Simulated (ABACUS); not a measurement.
TlBiTe2:

```
Bi Tl Te
1.0
     2.26333    1.30673    7.70588
    -2.26333    1.30673    7.70588
     0.00000   -2.61347    7.70588
Bi Tl Te
1 1 2
Direct
  0.50000 0.50000 0.50000
  0.00000 0.00000 0.00000
  0.25000 0.25000 0.25000
  0.75000 0.75000 0.75000
```

- Program: ABACUS 3.10.1
- Task: single point
- Functional: PBE
- Potentials or basis: PseudoDojo NC SR 0.4.1 PBE standard
- Cutoff: 1129 eV
- Density cutoff: 4517 eV
- Basis: plane waves
- k mesh: 7 × 7 × 7
- Occupations: fermi-dirac, width 0.05 eV
- Spin: no spin polarisation

On this cell: pressure 0.7 GPa; largest force 0.818 eV/Å; band gap on the k mesh 0.32 eV, direct.

The same run follows on a disturbed copy (atoms moved at random, drawn with an rms of 0.05 Å):

```xyz
4
Lattice="2.2633 1.3067 7.7059 -2.2633 1.3067 7.7059 0.0000 -2.6135 7.7059" Properties=species:S:1:pos:R:3 pbc="T T T"
Bi    0.0145    0.0210   11.6121
Tl    0.0351    0.0125   -0.0382
Te   -0.0020    0.0144    5.7810
Te    0.0080   -0.0022   17.3292
```

Q: What does the disturbed cell give?

A: The energy moves by +5.8 meV/atom; pressure 0.7 GPa; largest force 0.898 eV/Å; band gap on the k mesh 0.33 eV, direct.

Forces on the atoms (eV/Å):
```
Bi   0.006 -0.005 -0.331
Tl  -0.060 -0.002  0.214
Te   0.051 -0.025 -0.780
Te   0.003  0.031  0.897
```

Stress tensor (GPa, compression positive):
```
 1.07 -0.01  0.02
-0.01  1.07 -0.03
 0.02 -0.03  0.06
```

Caveats: spin-orbit coupling is left out, which as a rule narrows the gap of such compounds by several tenths of an eV; an odd mesh through Γ misses points on the zone boundary, where band edges often lie; the cell's inner coordinates are idealised or old, which leaves forces on the atoms.

Timing: of two timed runs behind this (PBE single point; inputs of 4 atoms), the shorter needed 1.8 min of wall time and the longer 6.2 min, on 4 MPI ranks of AMD EPYC 9R45 (Zen 5). Launch command: `OMP_NUM_THREADS=1 mpirun -np 4 abacus > log`. The hosts were shared, so the times are rough.
